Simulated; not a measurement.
Input and command of a plane-wave DFT calculation:

```yaml
crystal:
  lattice:
    - [4.2380033356, 0.0, 0.0]
    - [0.0, 4.2380033356, 0.0]
    - [0.0, 0.0, 5.7641393927]
  atoms:
    - { symbol: Na, position: [0.5, 0.5, 0.5] }
    - { symbol: Na, position: [0.0, 0.0, 0.0] }
    - { symbol: B, position: [0.5, 0.5, 0.0] }
    - { symbol: B, position: [0.0, 0.0, 0.5] }
    - { symbol: H, position: [0.9933763343, 0.2360970399, 0.3785466104] }
    - { symbol: H, position: [0.0066236657, 0.7639029601, 0.3785466104] }
    - { symbol: H, position: [0.2360970399, 0.0066236657, 0.6214533896] }
    - { symbol: H, position: [0.4758713377, 0.7740138231, 0.0632795992] }
    - { symbol: H, position: [0.7791451538, 0.4333942922, -0.0196593783] }
    - { symbol: H, position: [0.7639029601, 0.9933763343, 0.6214533896] }
    - { symbol: H, position: [0.366055965, 0.468154959, -0.1861733256] }
    - { symbol: H, position: [0.3789275435, 0.3244369257, 0.1425531047] }
basis:
  ecutwfc: 420
kpoints:
  mp_grid: { grid: [4, 4, 4] }
hamiltonian:
  xc: pbe
  dispersion: d3bj
scf:
  occupations: { method: gaussian, width: 0.1 }
output:
  forces: true
  stress: true
  eigenvalues: true
relax:
  adjacent_minimum: "off"
  f_tol: 0.052
  max_steps: 70
  cell: { stress_tol: 0.4 }
```

```bash
dft run input.yaml --threads 2 --pin off --max-ram 5120MiB --backend cpu --events-out ev --progress --plain --runs-dir out
```

Processor: Arm Neoverse V2, 2 threads, on a host shared with other jobs.

Question: How long does it run, and how much memory does it take?

Answer: About 29 s on 2 threads of Arm Neoverse V2, with other jobs on the host, peak memory 0.38 GiB. It solves 28 bands at 36 k points (the mesh reduced by the symmetry that the task leaves, which can be less than the crystal's) with about 2003 plane waves (on the last cell), in 45 SCF iterations over 8 ionic steps.
